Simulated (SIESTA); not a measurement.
TiRh:

```
CELL_PARAMETERS angstrom
3.11520 0.00000 0.00000
0.00000 3.11520 0.00000
0.00000 0.00000 3.11520
ATOMIC_POSITIONS crystal
Rh 0.00000 0.00000 0.00000
Ti 0.50000 0.50000 0.50000
```

The cell comes from a database or a generator and needn't be the stable form of this composition.

```yaml
Program: SIESTA 5.4.2
Task: relaxation of cell and atoms
Functional: PBEsol
Potentials_or_basis: PseudoDojo 0.4 standard (PBEsol files)
Basis: DZP (energy shift 0.003 Ry; two zetas on semicore shells)
Grid_cutoff: 1200 Ry
Energy_shift: 0.003 Ry
k_mesh: 7 × 7 × 7
Occupations: fermi-dirac, width 0.05 eV
Spin: no spin polarisation
```

At the start: pressure -7.6 GPa; volume 15.12 Å³/atom.

Task: Where does the relaxation end?

Result: Over 5 steps the energy falls by 15.4 meV/atom and the volume is 14.53 Å³/atom (-3.9 %); space group Pm-3m (No. 221, to 0.05 Å).

Step by step:
```
step  energy change (eV)  largest force (eV/Å)  pressure (GPa)  volume (Å³)
   1              0.0000                0.0000           -7.58        30.23
   2             -0.0050                0.0000           -6.95        30.12
   3             -0.0310                0.0000            0.34        29.01
   4             -0.0309                0.0000           -0.10        29.07
   5             -0.0309                0.0000            0.02        29.05
```

Final structure:
```xyz
2
Lattice="3.0741 0.0000 0.0000 0.0000 3.0741 0.0000 0.0000 0.0000 3.0741" Properties=species:S:1:pos:R:3 pbc="T T T"
Rh    0.0000    0.0000    0.0000
Ti    1.5371    1.5371    1.5371
```

Caveat: the basis of atomic orbitals isn't converged, which shifts pressures, moduli and gaps.

The PBEsol cell relaxation behind this (2 atoms in its input) took 14 min on one thread of Intel Xeon Platinum 8259CL (Skylake/Cascade Lake). Command: `siesta < TiRh.fdf > TiRh.out 2>&1`. The host was shared with other jobs.
